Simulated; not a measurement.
The system is Te2Pd (Merenskyite).

```
Te Pd
1.0
     4.03650    0.00000    0.00000
    -2.01825    3.49571    0.00000
     0.00000    0.00000    5.12620
Te Pd
2 1
Cartesian
  2.0183 1.1652 3.8446
  0.0000 2.3305 1.2815
  0.0000 0.0000 0.0000
```

- Program: an electronic-structure code
- Task: single point
- Functional: PBE
- Potentials or basis: built-in PAW
- Cutoff: 420 eV (not typed: the program's choice for these potentials)
- k mesh: 8 × 8 × 5
- Occupations: fermi-dirac, width 0.05 eV
- Spin: no spin polarisation

On this cell: pressure 6.9 GPa; largest force 0.943 eV/Å; band gap on the k mesh none (metal or under the smearing width).

The same run follows on a disturbed copy (atoms moved at random, drawn with an rms of 0.05 Å):

```
CELL_PARAMETERS angstrom
4.03650 0.00000 0.00000
-2.01825 3.49571 0.00000
0.00000 0.00000 5.12620
ATOMIC_POSITIONS crystal
Te 0.67787 0.33450 0.74530
Te 0.33847 0.65517 0.25747
Pd 0.99733 0.99534 0.00902
```

Problem. What changes?

Solution. The energy (extrapolated to zero smearing) moves by -10.0 meV/atom; pressure 5.7 GPa; largest force 0.885 eV/Å; band gap on the k mesh none (metal or under the smearing width).

Forces on the atoms (eV/Å):
```
Te  -0.213 -0.060 -0.490
Te  -0.257  0.099  0.841
Pd   0.470 -0.039 -0.352
```

Stress tensor (GPa, compression positive):
```
 5.77  0.12 -0.09
 0.12  6.54  0.46
-0.09  0.46  4.88
```

Caveats: the cell's inner coordinates are idealised or old, which leaves forces on the atoms.

Timing: of two timed runs behind this (PBE single point; inputs of 3 atoms), the shorter needed 2.7 s of wall time and the longer 20 s, on one thread of Intel Xeon at 2.3 GHz. Launch command: `dft run input.yaml --threads 1 --pin off --max-ram 3584MiB --backend cpu --events-out ev --progress --plain --runs-dir out`. The hosts were shared, so the times are rough. The program was a development build.
